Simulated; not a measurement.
The system is Sr3SnO.

```
CELL_PARAMETERS angstrom
5.12000 0.00000 0.00000
0.00000 5.12000 0.00000
0.00000 0.00000 5.12000
ATOMIC_POSITIONS crystal
Sn 0.00000 0.00000 0.00000
Sr 0.50000 0.50000 0.00000
Sr 0.50000 0.00000 0.50000
Sr 0.00000 0.50000 0.50000
O 0.50000 0.50000 0.50000
```

- Program: an electronic-structure code
- Task: relaxation of cell and atoms
- Functional: LDA
- Potentials or basis: built-in PAW
- Cutoff: 420 eV (not typed: the program's choice for these potentials)
- k mesh: 5 × 5 × 5
- Occupations: fermi-dirac, width 0.05 eV
- Spin: no spin polarisation

At the start: volume 26.84 Å³/atom.

Question: Where does the relaxation end?

Answer: It ends after 7 steps and the volume is 25.35 Å³/atom (-5.5 %); space group Pm-3m (No. 221, to 0.05 Å).

The path:
```csv
step,energy change (eV),largest force (eV/Å),volume (Å³)
1,0.0000,0.0000,134.22
2,-0.0487,0.0000,122.57
3,-0.0714,0.0000,127.31
4,-0.0719,0.0000,126.93
5,-0.0671,0.0000,126.93
6,-0.0672,0.0000,126.77
7,-0.0670,0.0000,126.77
```

Final structure:
```yaml
crystal:
  lattice:
    - [5.02353, 0.00000, 0.00000]
    - [0.00000, 5.02353, 0.00000]
    - [0.00000, 0.00000, 5.02353]
  atoms:
    - { symbol: Sn, position: [0.00000, 0.00000, 0.00000] }
    - { symbol: Sr, position: [0.50000, 0.50000, 0.00000] }
    - { symbol: Sr, position: [0.50000, 0.00000, 0.50000] }
    - { symbol: Sr, position: [0.00000, 0.50000, 0.50000] }
    - { symbol: O, position: [0.50000, 0.50000, 0.50000] }
```

Caveat: the plane-wave basis is chosen anew once the cell has moved, so the energies of steps on either side of that aren't comparable; the PAW data sets come from PBE, with cores solved anew for the run's functional, which leaves a small shift of forces and pressure.

Run time: the LDA cell relaxation behind this (5 atoms in its input) needed 6.9 s of wall time on 2 threads of Intel Xeon Platinum 8488C (Sapphire Rapids), with a peak memory of 0.46 GiB. Launch command: `dft run input.yaml --threads 2 --pin off --max-ram 5632MiB --backend cpu --events-out ev --progress --plain --runs-dir out`. The host was shared, so the time is rough. The program was a development build.
